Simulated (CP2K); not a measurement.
# ZrN (Fm-3m) in CP2K: further runs, part 3 of 3

CP2K 2026.2. Earlier steps stand in the parts before.

**5. Band structure, PBEsol**

Input file zrn_bands.inp:

```
&GLOBAL
  PROJECT zrn_bands
  RUN_TYPE ENERGY_FORCE
  PRINT_LEVEL LOW
&END GLOBAL
&FORCE_EVAL
  METHOD QS
  STRESS_TENSOR ANALYTICAL
  &DFT
    BASIS_SET_FILE_NAME BASIS_MOLOPT
    POTENTIAL_FILE_NAME GTH_POTENTIALS
    &MGRID
      CUTOFF 450
      REL_CUTOFF 60
      NGRIDS 5
    &END MGRID
    &QS
      METHOD GPW
      EPS_DEFAULT 1.0E-9
    &END QS
    &KPOINTS
      SCHEME MONKHORST-PACK 10 10 10
      GAMMA_CENTERED T
      SYMMETRY T
      SYMMETRY_BACKEND SPGLIB
    &END KPOINTS
    &SCF
      SCF_GUESS ATOMIC
      EPS_SCF 1.0E-6
      MAX_SCF 100
      ADDED_MOS 13
      CHOLESKY OFF
      EPS_EIGVAL 1.0E-7
      &DIAGONALIZATION ON
        ALGORITHM STANDARD
      &END DIAGONALIZATION
      &MIXING ON
        METHOD BROYDEN_MIXING
        ALPHA 0.4
        BETA 1.5
        NBUFFER 8
      &END MIXING
      &SMEAR ON
        METHOD FERMI_DIRAC
        ELECTRONIC_TEMPERATURE [K] 580.226
      &END SMEAR
    &END SCF
    &XC
      &XC_FUNCTIONAL
        &GGA_X_PBE_SOL
        &END GGA_X_PBE_SOL
        &GGA_C_PBE_SOL
        &END GGA_C_PBE_SOL
      &END XC_FUNCTIONAL
    &END XC
    &PRINT
      &KPOINTS ON
      &END KPOINTS
      &MULLIKEN ON
      &END MULLIKEN
      &MO ON
        ENERGIES T
        OCCUPATION_NUMBERS T
        &EACH
          QS_SCF 0
        &END EACH
        ADD_LAST NUMERIC
      &END MO
      &LOWDIN ON
      &END LOWDIN
      &HIRSHFELD ON
        SHAPE_FUNCTION DENSITY
      &END HIRSHFELD
      &BAND_STRUCTURE
        FILE_NAME bands.bs
        ADDED_MOS 4
        &KPOINT_SET
          UNITS B_VECTOR
          NPOINTS 6
          SPECIAL_POINT GAMMA 0.00000000 0.00000000 0.00000000
          SPECIAL_POINT X 0.50000000 0.00000000 0.50000000
          SPECIAL_POINT W 0.50000000 0.25000000 0.75000000
          SPECIAL_POINT K 0.37500000 0.37500000 0.75000000
          SPECIAL_POINT GAMMA 0.00000000 0.00000000 0.00000000
          SPECIAL_POINT L 0.50000000 0.50000000 0.50000000
          SPECIAL_POINT U 0.62500000 0.25000000 0.62500000
          SPECIAL_POINT W 0.50000000 0.25000000 0.75000000
          SPECIAL_POINT L 0.50000000 0.50000000 0.50000000
          SPECIAL_POINT K 0.37500000 0.37500000 0.75000000
        &END KPOINT_SET
        &KPOINT_SET
          UNITS B_VECTOR
          NPOINTS 6
          SPECIAL_POINT U 0.62500000 0.25000000 0.62500000
          SPECIAL_POINT X 0.50000000 0.00000000 0.50000000
        &END KPOINT_SET
      &END BAND_STRUCTURE
    &END PRINT
  &END DFT
  &SUBSYS
    &CELL
      A 3.2526911935 0.0000000000 0.0000000000
      B 1.6263455967 2.8169132042 0.0000000000
      C 1.6263455967 0.9389710681 2.6558112383
      PERIODIC XYZ
    &END CELL
    &COORD
      SCALED
      Zr  0.5000000000 0.5000000000 0.5000000000
      N   0.0000000000 0.0000000000 0.0000000000
    &END COORD
    &KIND Zr
      BASIS_SET DZVP-MOLOPT-SR-GTH-q12
      POTENTIAL GTH-PBE-q12
    &END KIND
    &KIND N
      BASIS_SET DZVP-MOLOPT-SR-GTH-q5
      POTENTIAL GTH-PBE-q5
    &END KIND
    &PRINT
      &ATOMIC_COORDINATES ON
      &END ATOMIC_COORDINATES
      &CELL ON
      &END CELL
    &END PRINT
  &END SUBSYS
  &PRINT
    &FORCES ON
    &END FORCES
    &STRESS_TENSOR ON
    &END STRESS_TENSOR
  &END PRINT
&END FORCE_EVAL
```

Potentials or basis: GTH_POTENTIALS Zr GTH-PBE-q12, N GTH-PBE-q5; DZVP-MOLOPT-SR-GTH basis.

Started as:

```sh
$ OMP_NUM_THREADS=1 cp2k.psmp -i zrn_bands.inp -o zrn_bands.out
```

zrn_bands.out:

```text

 CP2K| version string:                                       CP2K version 2026.2
 CP2K| Input file name                                             zrn_bands.inp

 GLOBAL| Force Environment number                                              1
 GLOBAL| Basis set file name                                        BASIS_MOLOPT
 GLOBAL| Potential file name                                      GTH_POTENTIALS
 GLOBAL| MM Potential file name                                     MM_POTENTIAL
 GLOBAL| Coordinate file name                                      __STD_INPUT__
 GLOBAL| Method name                                                        CP2K
 GLOBAL| Project name                                                  zrn_bands
 GLOBAL| Run type                                                   ENERGY_FORCE
 GLOBAL| FFT library                                                       FFTW3
[... 8 lines left out ...]
 GLOBAL| CPU model name                                                  UNKNOWN

 CELL| Volume [angstrom^3]:                                            24.334000
 CELL| Vector a [angstrom]:       3.253     0.000     0.000   |a| =     3.252691
 CELL| Vector b [angstrom]:       1.626     2.817     0.000   |b| =     3.252691
 CELL| Vector c [angstrom]:       1.626     0.939     2.656   |c| =     3.252691
 CELL| Angle (b,c), alpha [degree]:                                    60.000000
 CELL| Angle (a,c), beta  [degree]:                                    60.000000
 CELL| Angle (a,b), gamma [degree]:                                    60.000000
 CELL| Numerically orthorhombic:                                              NO
 CELL| Periodicity                                                           XYZ

 CELL_REF| Volume [angstrom^3]:                                        24.334000
 CELL_REF| Vector a [angstrom     3.253     0.000     0.000   |a| =     3.252691
 CELL_REF| Vector b [angstrom     1.626     2.817     0.000   |b| =     3.252691
 CELL_REF| Vector c [angstrom     1.626     0.939     2.656   |c| =     3.252691
 CELL_REF| Angle (b,c), alpha [degree]:                                60.000000
 CELL_REF| Angle (a,c), beta  [degree]:                                60.000000
 CELL_REF| Angle (a,b), gamma [degree]:                                60.000000
 CELL_REF| Numerically orthorhombic:                                          NO
 CELL_REF| Periodicity                                                       XYZ
[... 10 lines left out ...]

  Total number of            - Atomic kinds:                                   2
                             - Atoms:                                          2
                             - Shell sets:                                     2
                             - Shells:                                        13
                             - Primitive Cartesian functions:                 12
                             - Cartesian basis functions:                     45
                             - Spherical basis functions:                     39

  Maximum angular momentum of- Orbital basis functions:                        3
                             - Local part of the GTH pseudopotential:          2
                             - Non-local part of the GTH pseudopotential:      4

 MODULE QUICKSTEP: ATOMIC COORDINATES IN ANGSTROM

   Atom Kind Element         X             Y             Z       Z(eff)     Mass
      1    1 Zr   40      3.252691      1.877942      1.327906  12.0000  91.2240
      2    2 N     7      0.000000      0.000000      0.000000   5.0000  14.0067

 SCF PARAMETERS         Density guess:                                    ATOMIC
                        --------------------------------------------------------
                        max_scf:                                             100
[... 7 lines left out ...]
                        --------------------------------------------------------
                        level_shift [a.u.]:                             0.000000
                        added MOs                                        13    0
                        --------------------------------------------------------
[... 96 lines left out ...]
  Total charge density g-space grids:          -0.0000000060

  Overlap energy of the core charge distribution:               0.00000000000020
  Self energy of the core charge distribution:               -111.27966142578467
  Core Hamiltonian energy:                                     26.33938936494986
  Hartree energy:                                              36.28541998801509
  Exchange-correlation energy:                                 -8.45362062955326
  Electronic entropic energy:                                  -0.00022178467570
  Fermi energy:                                                 0.53196900835427

  Total energy:                                               -57.10869448710062
  Total energy (extrapolated to T->0):                        -57.10858359476277

 MO| EIGENVALUES AND OCCUPATION NUMBERS FOR K POINT 1
 MO|
 MO|  Index      Eigenvalue [a.u.]        Eigenvalue [eV]             Occupation
 MO|      1              -1.314763             -35.776528               2.000000
 MO|      2              -0.518936             -14.120977               2.000000
 MO|      3              -0.484242             -13.176882               2.000000
 MO|      4              -0.484242             -13.176882               2.000000
 MO|      5               0.006274               0.170723               2.000000
 MO|      6               0.261619               7.119013               2.000000
[... 381 lines left out ...]
 MO|     21               1.606848              43.724569               0.000000
 MO|     22               1.632907              44.433656               0.000000
 MO| Sum:                                                              18.000000
 MO| E(Fermi):            0.531969 a.u.         14.475613 eV
 MO| Band gap:            0.201075 a.u.          5.471529 eV

 [... the levels of further k-points ...]

 !-----------------------------------------------------------------------------!
                     Mulliken Population Analysis

 #  Atom  Element  Kind  Atomic population                           Net charge
       1     Zr       1         11.398087                              0.601913
       2     N        2          5.601913                             -0.601913
 # Total charge                             17.000000                 -0.000000

 !-----------------------------------------------------------------------------!

 !-----------------------------------------------------------------------------!
                           Hirshfeld Charges

  #Atom  Element  Kind  Ref Charge     Population                    Net charge
      1       Zr     1      12.000         11.682                         0.318
      2       N      2       5.000          5.318                        -0.318

  Total Charge                                                            0.000
 !-----------------------------------------------------------------------------!

 LOWDIN POPULATION ANALYSIS

 #  Atom  Element  Kind  Atomic population                           Net charge
       1     Zr       1         11.650972                              0.349028
       2     N        2          5.349028                             -0.349028
 # Total charge                             17.000000                 -0.000000

 KPOINTS| Band Structure Calculation
 KPOINTS| Number of k-point sets                                               2
 KPOINTS| Number of added MOs/bands                                            4
 KPOINTS| Number of k-points in set    1                                      55
 KPOINTS| In units of b-vector [2pi/Bohr]
 KPOINTS| Special point     1       GAMMA     0.000000     0.000000     0.000000
 KPOINTS| Special point     2           X     0.500000     0.000000     0.500000
 KPOINTS| Special point     3           W     0.500000     0.250000     0.750000
 KPOINTS| Special point     4           K     0.375000     0.375000     0.750000
 KPOINTS| Special point     5       GAMMA     0.000000     0.000000     0.000000
 KPOINTS| Special point     6           L     0.500000     0.500000     0.500000
 KPOINTS| Special point     7           U     0.625000     0.250000     0.625000
 KPOINTS| Special point     8           W     0.500000     0.250000     0.750000
 KPOINTS| Special point     9           L     0.500000     0.500000     0.500000
 KPOINTS| Special point    10           K     0.375000     0.375000     0.750000
 KPOINTS| Number of k-points in set    2                                       7
 KPOINTS| In units of b-vector [2pi/Bohr]
 KPOINTS| Special point     1           U     0.625000     0.250000     0.625000
 KPOINTS| Special point     2           X     0.500000     0.000000     0.500000

 ENERGY| Total FORCE_EVAL ( QS ) energy [hartree]            -57.108693849715877

 FORCES| Atomic forces [hartree/bohr]
 FORCES|   Atom     x               y               z               |f|
 FORCES|      1 -4.83430691E-15 -5.94817173E-15  2.44795256E-14   2.56514804E-14
 FORCES|      2  1.33311945E-15  2.19934077E-15  3.50753901E-15   4.34938355E-15
 FORCES| Sum    -3.50118745E-15 -3.74883095E-15  2.79870646E-14
 FORCES| Total atomic force                                       2.84532570E-14

 STRESS| Analytical stress tensor [bar]
 STRESS|                        x                   y                   z
 STRESS|      x       -7.26316934860E+04   6.41142056911E-01   4.72153754496E-01
 STRESS|      y        6.41142056911E-01  -7.26310283060E+04   7.80248714372E-01
 STRESS|      z        4.72153754496E-01   7.80248714372E-01  -7.26319527069E+04
 STRESS| 1/3 Trace                                            -7.26315581663E+04
 STRESS| Determinant                                          -3.83156399398E+14

 STRESS| Eigenvectors and eigenvalues of the analytical stress tensor [bar]
 STRESS|                        1                   2                   3
 STRESS| Eigenvalues  -7.26324196910E+04  -7.26320831626E+04  -7.26301716453E+04
 STRESS|      x          -0.232702831851      0.855838201951      0.461941948874
 STRESS|      y          -0.391907959343     -0.517228253229      0.760843666902
 STRESS|      z           0.890088503157     -0.003988250634      0.455770282495
```

What came out:

- Free energy: -1554.0066 eV
- Pressure: -7.3 GPa
- Band gap on the k mesh: none (metal or under the smearing width)
- Mulliken charges: Zr +0.60; N -0.60 e
- Hirshfeld charges: Zr +0.32; N -0.32 e

Levels at the corners of the path, in eV from the Fermi level:
```tsv
point	band 6	band 7	band 8	band 9	band 10	band 11	band 12	band 13
Γ	-2.68	-2.68	-2.68	-0.46	-0.46	-0.46	1.51	1.51
X	-4.63	-3.57	-3.20	-3.20	3.30	4.49	4.49	4.88
W	-5.48	-4.81	-4.81	1.00	1.00	4.50	4.55	5.84
K	-5.57	-4.80	-4.50	-0.75	3.41	3.65	5.10	5.68
Γ	-2.68	-2.68	-2.68	-0.46	-0.46	-0.46	1.51	1.51
L	-7.73	-5.73	-5.73	3.05	3.05	3.06	4.93	7.67
U	-5.57	-4.80	-4.50	-0.75	3.41	3.65	5.10	5.68
W	-5.48	-4.81	-4.81	1.00	1.00	4.50	4.55	5.84
L	-7.73	-5.73	-5.73	3.05	3.05	3.06	4.93	7.67
K	-5.57	-4.80	-4.50	-0.75	3.41	3.65	5.10	5.68
U	-5.57	-4.80	-4.50	-0.75	3.41	3.65	5.10	5.68
X	-4.63	-3.57	-3.20	-3.20	3.30	4.49	4.49	4.88
```

Caveat: Mulliken charges move with the basis; the potentials were made for another functional, which shifts forces and pressure; the basis of atomic orbitals isn't converged, which shifts pressures, moduli and gaps.

**6. The runs side by side**

| level | EPS_DEFAULT | NGRIDS | bands added on the path | gap on the mesh (eV) | pressure (GPa) |
| --- | --- | --- | --- | --- | --- |
| PBE | 1.0E-10 | 4 | 2 | none | -1.3 |
| HLE16 | 1.0E-10 | 4 | 2 | none | -45.2 |
| PBE | 1.0E-9 | 5 | 4 | none | -1.3 |
| PBEsol | 1.0E-9 | 5 | 4 | none | -7.3 |

Alike in all rows: task band structure; potentials or basis GTH_POTENTIALS Zr GTH-PBE-q12, N GTH-PBE-q5; DZVP-MOLOPT-SR-GTH basis; no spin polarisation; cell as given; k mesh 10 × 10 × 10; smearing fermi-dirac 0.05 eV.

Caveats: the basis of atomic orbitals isn't converged, which shifts pressures, moduli and gaps; the potentials were made for another functional, which shifts forces and pressure (some runs); the potentials were made for a functional far from this one (some runs); the cell as given lies far from equilibrium (some runs).

Total energies depend on the potentials used, so only differences within one code and one set of settings carry meaning.
